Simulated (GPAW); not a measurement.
## ScRu3C in GPAW: convergence with convergence criteria

The system is ScRu3C.

```
Ru Sc C
1.0
     4.06131    0.00000    0.00000
     0.00000    4.06131    0.00000
     0.00000    0.00000    4.06131
Ru Sc C
3 1 1
Direct
  0.50000 0.50000 0.00000
  0.50000 0.00000 0.50000
  0.00000 0.50000 0.50000
  0.00000 0.00000 0.00000
  0.50000 0.50000 0.50000
```

The cell comes from a database or a generator and needn't be the stable form of this composition.

| Quantity | Value |
| --- | --- |
| Program | GPAW 26.7.0 |
| Task | convergence study |
| Functional | PBE |
| Potentials or basis | GPAW PAW data sets (gpaw-data 1.2.1) |
| Cutoff | 800 eV |
| Basis | pw |
| k mesh | 5 × 5 × 5 |
| Occupations | fermi-dirac, width 0.05 eV |
| Spin | no spin polarisation |

These are the settings of the first run; the series varies convergence criteria, with any setting tied to it.

Hardware: 1 thread of Arm Neoverse V1, with other jobs on the host.

```
                        convergence criteria  energy less the tightest run, at zero smearing (meV/atom)  pressure (GPa)  SCF cycles  CPU time (s)  peak memory (GiB)
density=0.001 energy=0.01 eigenstates=0.0001                                                       0.00            2.35           8            34               0.23
                                     default                                                       0.00            2.43          10            43               0.23
                  density=1e-05 energy=1e-05                                                       0.00            2.43          11            44               0.23
                 density=1e-05 forces=0.0001                                                       0.00            2.43          12            47               0.23
density=1e-06 energy=1e-06 eigenstates=1e-10                                                       0.00            2.43          13            53               0.23
```

Against the tightest run, the energy stays within 1 meV/atom from density=0.001 energy=0.01 eigenstates=0.0001 on; the pressure stays within 0.1 GPa from density=0.001 energy=0.01 eigenstates=0.0001 on. The tightest run that finished is the yardstick and may itself not be fully converged.
